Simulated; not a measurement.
Take a crystal in which I has been replaced by Br on all its sites, with the cell rescaled by a rough guess (in some cases also distorted within its space group) and nothing relaxed:

```xyz
4
Lattice="-2.3182 2.3182 5.4704 2.3182 -2.3182 5.4704 2.3182 2.3182 -5.4704" Properties=species:S:1:pos:R:3 pbc="T T T"
Hg    0.0000    0.0000    1.2691
Hg    0.0000    0.0000    9.6716
Br    0.0000    0.0000    3.7964
Br    0.0000    0.0000    7.1443
```

The calculation used DFT PBEsol, scalar-relativistic, plane waves, PAW.

Cutoff 420 eV; k points 8×8×8 on the computed 4-atom cell (Γ-centred); Gaussian smearing, width 0.02 eV; no spin polarisation.

(1) Will this cell want to expand or contract, and how hard?

(2) Is it a metal on this mesh?

(3) What is its energy against the elements in their standard states?

Spin-orbit coupling is left out, which matters for the bands of heavy elements.

Results:

(1) The pressure is 1.2 GPa (positive in compression), so the cell would expand.

(2) No: the gap is 2.13 eV, the least direct gap 2.81 eV.

(3) -0.396 eV/atom at this unrelaxed geometry, with the elements in the same functional.

Cost: 3 timed runs behind this needed 3.3 to 12 s of wall time each, on 1 to 4 threads (processor not recorded). For example: PBEsol single point, 12 s on one thread. Launch command of the longest: `dft run input.yaml --threads 1 --pin off --max-ram 1331MiB --backend cpu --events-out ev --progress --plain --runs-dir out`. The program was a development build.
